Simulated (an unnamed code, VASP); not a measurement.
InAs in VASP and in the unnamed code

The input INCAR:

```
SYSTEM = InAs
ALGO     = Normal         ! electronic algorithm
EDIFF    = 1E-6           ! SCF threshold, eV
ENCUT    = 520            ! plane-wave cutoff, eV
GGA      = PE             ! functional
ISIF     = 2              ! what is computed and relaxed
ISMEAR   = 0              ! smearing method
LASPH    = .TRUE.         ! aspherical terms in the spheres
LCHARG   = .FALSE.        ! write CHGCAR
LREAL    = .FALSE.        ! projectors in reciprocal space
LWAVE    = .FALSE.        ! write WAVECAR
NBANDS   = 26             ! bands
NELM     = 60             ! most SCF steps
PREC     = Accurate       ! precision mode
SIGMA    = 0.028000000000000004 ! smearing width, eV
```

KPOINTS

```
k-points
0
G
  7 7 4
  0 0 0
```

POSCAR

```
InAs
1.0
    4.3113997005      0.0000000000      0.0000000000
   -2.1556998503      3.7337816665      0.0000000000
    0.0000000000      0.0000000000      7.0887855800
In As
2 2
Direct
    0.3333333333      0.6666666667      0.0005881400
    0.6666666667      0.3333333333      0.5005881400
    0.3333333333      0.6666666667      0.3749118600
    0.6666666667      0.3333333333      0.8749118600
```

input.yaml

```yaml
crystal:
  lattice:
    - [4.3113997005, 0.0, 0.0]
    - [-2.1556998503, 3.7337816665, 0.0]
    - [0.0, 0.0, 7.08878558]
  atoms:
    - { symbol: In, position: [0.3333333333, 0.6666666667, 0.00058814] }
    - { symbol: In, position: [0.6666666667, 0.3333333333, 0.50058814] }
    - { symbol: As, position: [0.3333333333, 0.6666666667, 0.37491186] }
    - { symbol: As, position: [0.6666666667, 0.3333333333, 0.87491186] }
hamiltonian:
  xc: pbe
  pseudopotentials: { kind: paw }
kpoints:
  mp_grid: { grid: [7, 7, 4] }
scf:
  occupations: { method: gaussian, width: 0.028 }
output:
  forces: true
  stress: true
  eigenvalues: true
```

Measurements of this composition are mostly on another form, of space group No. 216.

Alike in both runs: task single point; functional PBE; k mesh 7 × 7 × 4; occupations gaussian, width 0.028 eV; no spin polarisation.

|  | VASP | unnamed code |
| --- | --- | --- |
| version | VASP 6.6.1 | unnamed code |
| potentials or method | VASP PAW PBE potentials, release 64 (In_d, As) | unnamed-code PAW |
| plane-wave cutoff (eV) | 520 | 420 |
| valence electrons in the cell | 36 | 56 |

|  | VASP | unnamed code | unnamed code less VASP |
| --- | --- | --- | --- |
| gap on the k mesh at the Fermi level (eV) | none | none | - |
| pressure (GPa) | 2.0 | 2.0 | -0.06 |
| rms of the force components (eV/Å) | 0.006 | 0.006 | 0.0000 |

Atom by atom the forces differ by 0.000 eV/Å (rms over components). A gap of «none» marks a metal or a gap that the smearing closes. The two sets of potentials don't hold the same shells in valence.

Caveats: this crystal is a semiconductor, whose small gap the functional closes, so the metal is an error of the method.

Time and hardware:

- unnamed code: 5.4 s of wall time on 2 threads of an Arm Neoverse V1, started by `dft run input.yaml --threads 2 --pin off --max-ram 5632MiB --backend cpu --events-out ev --progress --plain --runs-dir out`.

Each run was timed once on a shared host, so it is rough. A run may also have computed things that aren't shown. The unnamed code was a development build.
